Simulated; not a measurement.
A run of the program is set up as follows.

File input.yaml:

```yaml
crystal:
  lattice: { a: 5.682, b: 5.682, c: 5.682, alpha: 90.0, beta: 90.0, gamma: 90.0 }
  space_group: 225
  reduce_to_primitive: true
  atoms:
    - { symbol: Th, wyckoff: "4a", position: [0.0, 0.0, 0.0] }
    - { symbol: S, wyckoff: "4b", position: [0.5, 0.0, 0.0] }
hamiltonian:
  xc: r2scan
  pseudopotentials: { kind: paw }
kpoints:
  mp_grid: { grid: [8, 8, 8] }
scf:
  occupations: { method: methfessel_paxton, width: 0.05 }
output:
  forces: true
  stress: true
  eigenvalues: true
  bader: true
  populations: true
  write_density: true
  write_potential: true
  elf: true
  volumetric_format: npy
```

Potentials or basis: built-in PAW.

Command:

```bash
$ dft run input.yaml --threads 2 --pin off --max-ram 5120MiB --backend cpu --events-out ev --progress --plain --runs-dir out
```

**Question.** Predict the Bader charges.

**Answer.** Th +1.74; S -1.74 e.

**Question.** What does it give for the band gap on the k mesh?

**Answer.** None (metal or under the smearing width).

**Question.** Estimate the pressure.

**Answer.** 2.9 GPa.

Caveat: the magnetic or orbital state may not be the lowest; spin-orbit coupling is left out, which moves the levels of the heavy elements; the PAW data sets come from PBE, with cores solved anew for the run's functional, which leaves a small shift of forces and pressure.

Cost: the run behind this (2 atoms in its input) took 6.5 s (wall time) on 2 threads of Arm Neoverse V1, with a peak memory of 0.45 GiB. The host was shared, and the program was a development build.
